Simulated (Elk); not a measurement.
An Elk run on TmSb with settings drawn from a wide range, so not all are converged; totals and levels move with the basis, and no second program has checked them. Method: DFT, AM05, all-electron APW+lo, Dirac cores, scalar-relativistic bands with second-variational spin-orbit coupling (Elk 11.2.3 with local patches). Elk's input is in atomic units.

Command: `OMP_NUM_THREADS=1 elk`

```
tasks
  0
  110
  115
  15
  10
  21

xctype
  30

rgkmax
  6.5

gmaxvr
  12

lmaxapw
  8

lmaxo
  8

lmaxi
  2

nrmtscf
  2

nempty
  6

epspot
  1e-06

epsengy
  0.0001

maxscl
  60

swidth
  0.002

stype
  3

lradstp
  4

mixtype
  3

hmaxvr
  4

reducebf
  0.5

spinpol
  .true.

cmagz
  .true.

tforce
  .false.

spinorb
  .true.

sppath
  './'

avec
  0.00000000000 5.73004921742 5.73004921742
  5.73004921742 0.00000000000 5.73004921742
  5.73004921742 5.73004921742 0.00000000000

atoms
  2
  'Tm.in'
  1
  0.500000000000 0.500000000000 0.500000000000   0.000 0.000 -0.200
  'Sb.in'
  1
  0.000000000000 0.000000000000 0.000000000000   0.000 0.000 0.000

ngridk
  5 5 5

wplot
  120 100 1
  -0.55 0.3

plot1d
  8 30
  0.0000000000 0.0000000000 0.0000000000
  0.5000000000 0.0000000000 0.5000000000
  0.6250000000 0.2500000000 0.6250000000
  0.3750000000 0.3750000000 0.7500000000
  0.0000000000 0.0000000000 0.0000000000
  0.5000000000 0.5000000000 0.5000000000
  0.5000000000 0.2500000000 0.7500000000
  0.5000000000 0.0000000000 0.5000000000
```

Muffin-tin radii in the species files: Tm 2.62, Sb 2.43 bohr.

The cell comes from COD entry 1539392, which wasn't checked; take it as a given geometry. It differs from other determinations. The listed cell was then made from it by scaling, straining or moving an atom.

Question: What does the run give?

Answer: It refused before any iteration.
```
Error(init0): requested spin-polarised run with spin-unpolarised
 exchange-correlation functional
```

The Elk run behind this (2 atoms in its input) lasted 0.02 s of wall time on one thread (processor not recorded).
